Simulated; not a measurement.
## HgTe: the effect of target pressure

Crystal: HgTe.

```
Hg Te
1.0
    -3.04560    3.04560    1.55941
     3.04560   -3.04560    1.55941
     3.04560    3.04560   -1.55941
Hg Te
1 1
Direct
  0.75000 0.25000 0.50000
  0.00000 0.00000 0.00000
```

Measurements of this composition are mostly on another form, of space group No. 216.

Alike in all runs:

```yaml
Program: an electronic-structure code
Task: relaxation of cell and atoms
Functional: PBEsol
Potentials_or_basis: built-in PAW
Cutoff: "420 eV (not typed: the program's choice for these potentials)"
k_mesh: 10 × 10 × 10
Occupations: fermi-dirac, width 0.05 eV
Spin: no spin polarisation
```

Each run relaxes the cell or the atoms first.

```csv
target pressure,relaxed volume (Å³/atom)
0 GPa,26.60
2 GPa,25.75
5 GPa,24.72
10 GPa,23.43
20 GPa,21.65
30 GPa,?
```

**Question.** What does the run with target pressure 30 GPa give?

**Answer.** Relaxed volume 20.40 Å³/atom.

Worked out: In Murnaghan's law V^(-B') rises as a straight line in P. The other rows fit best with B' = 4.7, V0 = 26.59 Å³/atom and B0 = 58 GPa, which gives 20.44 Å³/atom at 30 GPa, against the run's 20.40.

Caveats: the plane-wave basis is chosen anew once the cell has moved, so the energies of steps on either side of that aren't comparable; the PAW data sets come from PBE, with cores solved anew for the run's functional, which leaves a small shift of forces and pressure; the volume moved by over 15 % (some runs).

Time and hardware: 6 timed runs behind this (PBEsol cell relaxation; inputs of 2 atoms) took 44 to 58 s of wall time each (median 49 s), on 2 threads of Arm Neoverse V1. Launch command: `dft run input.yaml --threads 2 --pin off --max-ram 5632MiB --backend cpu --events-out ev --progress --plain --runs-dir out`. The hosts were shared with other jobs. The program was a development build.
